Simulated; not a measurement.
Write the native input for the program that does the following.

```
Task                : relaxation of cell and atoms
Functional          : PBEsol
Potentials or basis : built-in PAW
Cutoff              : 420 eV (not typed: the program's choice for these potentials)
k mesh              : 9 × 9 × 7
Occupations         : fermi-dirac, width 0.05 eV
Spin                : no spin polarisation
```

The system is NbRh.

```
Rh Nb
1.0
     2.84200    0.00000    0.00000
     0.00000    2.84200    0.00000
     0.00000    0.00000    3.80900
Rh Nb
1 1
Direct
  0.50000 0.50000 0.50000
  0.00000 0.00000 0.00000
```

These files were run (other wordings do the same):

input.yaml

```yaml
crystal:
  lattice:
    - [2.842, 0.0, 0.0]
    - [0.0, 2.842, 0.0]
    - [0.0, 0.0, 3.809]
  atoms:
    - { symbol: Rh, position: [0.5, 0.5, 0.5] }
    - { symbol: Nb, position: [0.0, 0.0, 0.0] }
hamiltonian:
  xc: pbesol
  pseudopotentials: { kind: paw }
kpoints:
  mp_grid: { grid: [9, 9, 7] }
scf:
  occupations: { method: fermi_dirac, width: 0.05 }
output:
  forces: true
  stress: true
  eigenvalues: true
  write_density: true
  write_potential: true
  elf: true
  volumetric_format: npy
relax:
  f_tol: 0.01
  max_steps: 40
  cell: { stress_tol: 0.05 }
```

Potentials or basis: built-in PAW.

Launch:

```console
$ dft run input.yaml --threads 2 --pin off --max-ram 5632MiB --backend cpu --events-out ev --progress --plain --runs-dir out
```

Results of the run:

The relaxed volume is 15.30 Å³/atom. The relaxed cell is a = 2.822 Å, b = 2.822 Å, c = 3.843 Å, α = 90.00°, β = 90.00°, γ = 90.00° and the space group after relaxing (to 0.05 Å) is P4/mmm (No. 123). The energy gained by relaxing is 2.1 meV/atom. The ionic steps are 5 and the pressure after relaxing is 0.0 GPa. The band gap on the k mesh is none (metal or under the smearing width).

Caveat: the plane-wave basis is chosen anew once the cell has moved, so the energies of steps on either side of that aren't comparable; the PAW data sets come from PBE, with cores solved anew for the run's functional, which leaves a small shift of forces and pressure.

Run time: 7 s on 2 threads of Arm Neoverse V2 (shared host), peak memory 0.33 GiB.
